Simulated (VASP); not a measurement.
# TaN (P-6m2) in VASP: notebook

The runs below take TaN through single point, relaxation of cell and atoms, with PBE.

Program: VASP 6.6.1. These are calculated values, not measurements. Logs are shortened: lines on timing, memory, paths and dates and some standing lists are left out, and cuts for length are marked.

### 1 The cell of the first run

The structure is hexagonal, space group P-6m2 (No. 187). Conventional cell: a = 2.950 Å, b = 2.950 Å, c = 2.898 Å, α = 90.00°, β = 90.00°, γ = 120.00°. Around Ta (site symmetry -6m2) lie 6 N at 2.24 Å. N (site symmetry -6m2) is surrounded by 6 Ta at 2.24 Å.

The cell comes from a database or a generator and needn't be the stable form of this composition.

### 2 Single point, PBE (Nb -> Ta on all its sites, cell and atoms relaxed)

Contents of INCAR:

```
SYSTEM = TaN
PREC = Accurate ; ENCUT = 520
EDIFF = 1E-6 ; ISMEAR = 0
SIGMA = 0.1 ; LREAL = .False.
LASPH = .True. ; NELM = 100
ALGO = Normal ; ISIF = 2
LWAVE = .False. ; LCHARG = .False.
GGA = PE ; NBANDS = 15
```

Contents of KPOINTS:

```
regular mesh
0
Gamma
  18 18 14
  0 0 0
```

Contents of POSCAR:

```
TaN
1.0
    2.9502000983      0.0000000000      0.0000000000
   -1.4751000491      2.5549482314      0.0000000000
    0.0000000000      0.0000000000      2.8977618661
Ta N
1 1
Direct
    0.6666666667      0.3333333333      0.5000000000
    0.3333333333      0.6666666667      0.0000000000
```

Potentials or basis: VASP PAW PBE potentials, release 64 (Ta_pv, N).

On the command line:

```
cat potpaw_PBE.64/Ta_pv/POTCAR potpaw_PBE.64/N/POTCAR > POTCAR
mpirun -np 1 vasp_std > vasp.out
```

OUTCAR:

```text
SYSTEM = TaN
   PREC = Accurate
   ENCUT = 520
   EDIFF = 1E-6
   ISMEAR = 0
   LREAL = .False.
   LASPH = .True.
   NELM = 100
   ISIF = 2
   GGA = PE

 ion  position               nearest neighbor table
   1  0.667  0.333  0.500-   2 2.24   2 2.24   2 2.24   2 2.24   2 2.24   2 2.24
   2  0.333  0.667  0.000-   1 2.24   1 2.24   1 2.24   1 2.24   1 2.24   1 2.24

  LATTYP: Found a hexagonal cell.
 ALAT       =     2.9502000983
 C/A-ratio  =     0.9822255337

  Lattice vectors:

 A1 = (   2.9502000983,   0.0000000000,   0.0000000000)
 A2 = (  -1.4751000491,   2.5549482314,   0.0000000000)
 A3 = (   0.0000000000,   0.0000000000,   2.8977618661)

Analysis of symmetry for initial positions (statically):
=====================================================================
 Subroutine PRICEL returns:
 Original cell was already a primitive cell.

 Routine SETGRP: Setting up the symmetry group for a
 hexagonal supercell.

 Subroutine GETGRP returns: Found 12 space group operations
 (whereof 12 operations were pure point group operations)
 out of a pool of 24 trial point group operations.

The static configuration has the point symmetry D_3h.

Analysis of symmetry for dynamics (positions and initial velocities):
=====================================================================
 Subroutine PRICEL returns:
 Original cell was already a primitive cell.

 Routine SETGRP: Setting up the symmetry group for a
 hexagonal supercell.

 Subroutine GETGRP returns: Found 12 space group operations
 (whereof 12 operations were pure point group operations)
 out of a pool of 24 trial point group operations.

The dynamic configuration has the point symmetry D_3h.

 Subroutine INISYM returns: Found 12 space group operations
 (whereof 12 operations are pure point group operations),
 and found     1 'primitive' translations

----------------------------------------------------------------------------------------

                                     Primitive cell

  volume of cell :      21.8422

  direct lattice vectors                    reciprocal lattice vectors
     2.950200098  0.000000000  0.000000000     0.338960059  0.195698681  0.000000000
    -1.475100049  2.554948231  0.000000000     0.000000000  0.391397363  0.000000000
     0.000000000  0.000000000  2.897761866     0.000000000  0.000000000  0.345093919

  length of vectors
     2.950200098  2.950200098  2.897761866     0.391397363  0.391397363  0.345093919

  position of ions in fractional coordinates (direct lattice)
     0.666666667  0.333333333  0.500000000
[... 85 lines left out ...]
   ISYM   =      2    0-nonsym 1-usesym 2-fastsym
   POTIM  = 0.5000    time-step for ionic-motion
   TEBEG  =    0.0;   TEEND  =   0.0 temperature during run
   PSTRESS=    0.0 pullay stress
   NELECT =      16.0000    total number of electrons
   NUPDOWN=      -1.0000    fix difference up-down
   EMIN   =  10.00;   EMAX   =-10.00  energy-range for DOS
   EFERMI =   0.00;   METHOD = LEGACY
   ISMEAR =     0;   SIGMA  =   0.10  broadening in eV -4-tet -1-fermi 0-gaus
   EFERMI_NEDOS =   21; number of points for ismear=-14 and -15
   IALGO  =     38    algorithm
   IMIX   =      4    mixing-type and parameters
     AMIX     =   0.40;   BMIX     =  1.00
     AMIX_MAG =   1.60;   BMIX_MAG =  1.00
  volume/ion in A,a.u.               =      10.92        73.70
  Fermi-wavevector in a.u.,A,eV,Ry     =   1.475761  2.788784 29.631733  2.177871
  Thomas-Fermi vector in A             =   2.590371
   LORBIT       =      0    0 simple, 1 ext, 2 COOP (PROOUT), +10 PAW based schemes
   GGA     = PE    functional components
   LHFCALC =     F    Hartree Fock is set to
   AEXX    =    0.0000 exact exchange contribution
   IVDW    =     0    specifies the selected vdW correction
   LEPSILON=     F    determine dielectric tensor
   LRPA    =     F    only Hartree local field effects (RPA)
 non-spin polarized calculation
 Gauss-broadening in eV      SIGMA  =   0.10
  energy-cutoff  :      520.00
  volume of cell :       21.84
 maximum number of plane-waves:       611
 NGX is ok and might be reduce to    24
   NGX = 11   NGY = 11   NGZ = 11

 number of electron      16.0000001 magnetization

 Free energy of the ion-electron system (eV)
  ---------------------------------------------------
  ext. energy  EPLUGINS =         0.00000000
  ---------------------------------------------------
  free energy    TOTEN  =       -22.44609993 eV

  energy without entropy =      -22.44584556  energy(sigma->0) =      -22.44597274

 E-fermi :   8.1077     XC(G=0): -13.2724

 val. band max:        8.0706307918   @ k =   0.0000   0.0000   0.4286
 cond. band min:       8.1375614409   @ k =   0.0556   0.0000   0.5000
 fundamental gap:      0.0669306491
 Fermi energy:         8.1077382118

 k-point     1 :       0.0000    0.0000    0.0000
  band No.  band energies     occupation
      1     -26.7757      2.00000
      2     -26.5155      2.00000
      3     -26.5155      2.00000
      4      -9.5635      2.00000
      5       3.6166      2.00000
      6       3.6166      2.00000
      7       3.9644      2.00000
      8       5.1980      2.00000
      9      10.2329      0.00000
     10      11.6317      0.00000
     11      11.6317      0.00000
     12      12.0398      0.00000
     13      12.0398      0.00000
     14      21.1252      0.00000
[... 401 lines left out ...]
      2     -26.8058      2.00000
      3     -26.6398      2.00000
      4      -7.3143      2.00000
      5       0.1140      2.00000
      6       3.0425      2.00000
      7       3.9030      2.00000
      8       5.8593      2.00000
      9      10.3926      0.00000
     10      11.1201      0.00000
     11      12.5857      0.00000
     12      14.0609      0.00000
     13      16.5473      0.00000
     14      20.0521      0.00000
     15      21.4355      0.00000

 [... further k-points ...]
[... 5 lines left out ...]
  --------------------------------------------------------------------------------------
  -------------------------------------------------------------------------------------
  Total        0.0813978      0.0813978      0.1044873      0.0000000      0.0000000      0.0000000
  in kB        5.9707249      5.9707249      7.6643959      0.0000000      0.0000000      0.0000000
  external PRESSURE =       6.5352819 kB  Pullay stress =       0.0000000 kB

 VOLUME and BASIS-vectors are now :
 -----------------------------------------------------------------------------
  energy-cutoff  :      520.00
  volume of cell :       21.84
      direct lattice vectors                 reciprocal lattice vectors
     2.950200098  0.000000000  0.000000000     0.338960059  0.195698681  0.000000000
    -1.475100049  2.554948231  0.000000000     0.000000000  0.391397363  0.000000000
     0.000000000  0.000000000  2.897761866     0.000000000  0.000000000  0.345093919

 POSITION                                       TOTAL-FORCE (eV/Angst)
 -----------------------------------------------------------------------------------
      1.47510      0.85165      1.44888         0.000000      0.000000      0.000000
     -0.00000      1.70330      0.00000        -0.000000     -0.000000      0.000000
 -----------------------------------------------------------------------------------
    total drift:                                0.000000     -0.000000      0.000000

  FREE ENERGIE OF THE ION-ELECTRON SYSTEM (eV)
  ---------------------------------------------------
  free  energy   TOTEN  =       -22.4460999282 eV

  energy  without entropy=      -22.4458455555  energy(sigma->0) =      -22.44597274
```

Wall time 43 s (1 thread of AMD EPYC 9R45 (Zen 5), shared host); peak memory 0.19 GiB.

What came out:

```yaml
Free_energy: -22.4461 eV
Pressure: 0.7 GPa
Band_gap_on_the_k_mesh: none (metal or under the smearing width)
```

Spin-orbit coupling is left out, which matters for the levels of Ta.

### 3 Relaxation of cell and atoms, PBE (Nb -> Ta on all its sites, in the parent's cell)

Contents of INCAR:

```
SYSTEM = TaN
PREC = Accurate
ENCUT = 600
EDIFF = 1E-7
ISMEAR = 0
SIGMA = 0.1
LREAL = .False.
LASPH = .True.
NELM = 100
ALGO = Fast
ISIF = 3
LWAVE = .False.
LCHARG = .False.
GGA = PE
IBRION = 2
NSW = 80
EDIFFG = -0.01
```

KPOINTS is that of step 2.

Contents of POSCAR:

```
TaN
1.0
    2.9513388509      0.0000000000      0.0000000000
   -1.4756694254      2.5559344200      0.0000000000
    0.0000000000      0.0000000000      2.8960435029
Ta N
1 1
Direct
    0.6666666667      0.3333333333      0.5000000000
    0.3333333333      0.6666666667      0.0000000000
```

Potentials or basis: VASP PAW PBE potentials, release 64 (Ta_pv, N).

On the command line:

```
cat potpaw_PBE.64/Ta_pv/POTCAR potpaw_PBE.64/N/POTCAR > POTCAR
mpirun -np 1 vasp_std > vasp.out
```

It took 95 s on 1 thread of AMD EPYC 9R45 (Zen 5), shared host; peak memory 0.21 GiB.

Results (log left out):

```yaml
Free_energy: -22.4484 eV
Relaxed_volume: 10.94 Å³/atom
Relaxed_cell: a = 2.952 Å, b = 2.952 Å, c = 2.899 Å, α = 90.00°, β = 90.00°, γ = 120.00°
Space_group_after_relaxing_to_0.05_Å: P-6m2 (No. 187)
Energy_gained_by_relaxing: 0.0 meV/atom
Ionic_steps: 3
Pressure_after_relaxing: 0.0 GPa
Band_gap_on_the_k_mesh: none (metal or under the smearing width)
```

Stress tensor (GPa, compression positive):
```
-0.10  0.00  0.00
 0.00 -0.10  0.00
 0.00  0.00  0.13
```

Final structure:
```
Ta N
1.0
     2.95210    0.00000    0.00000
    -1.47605    2.55659    0.00000
     0.00000    0.00000    2.89903
Ta N
1 1
Direct
  0.66667 0.33333 0.50000
  0.33333 0.66667 0.00000
```

Levels at points of the mesh, in eV from the Fermi level:
| k point | band 5 | band 6 | band 7 | band 8 | band 9 | band 10 | band 11 | band 12 |
| --- | --- | --- | --- | --- | --- | --- | --- | --- |
| (0.00, 0.00, 0.00) | -4.49 | -4.49 | -4.14 | -2.91 | 2.11 | 3.52 | 3.52 | 3.92 |
| (0.50, 0.00, 0.00) | -8.19 | -5.12 | -3.41 | -3.15 | 2.96 | 3.94 | 5.14 | 5.20 |
| (0.00, 0.00, 0.50) | -9.25 | -3.69 | -3.69 | -0.08 | -0.08 | 2.35 | 3.30 | 3.30 |
| (0.50, 0.00, 0.50) | -7.23 | -6.12 | -5.59 | -0.39 | 4.06 | 5.25 | 5.91 | 6.95 |
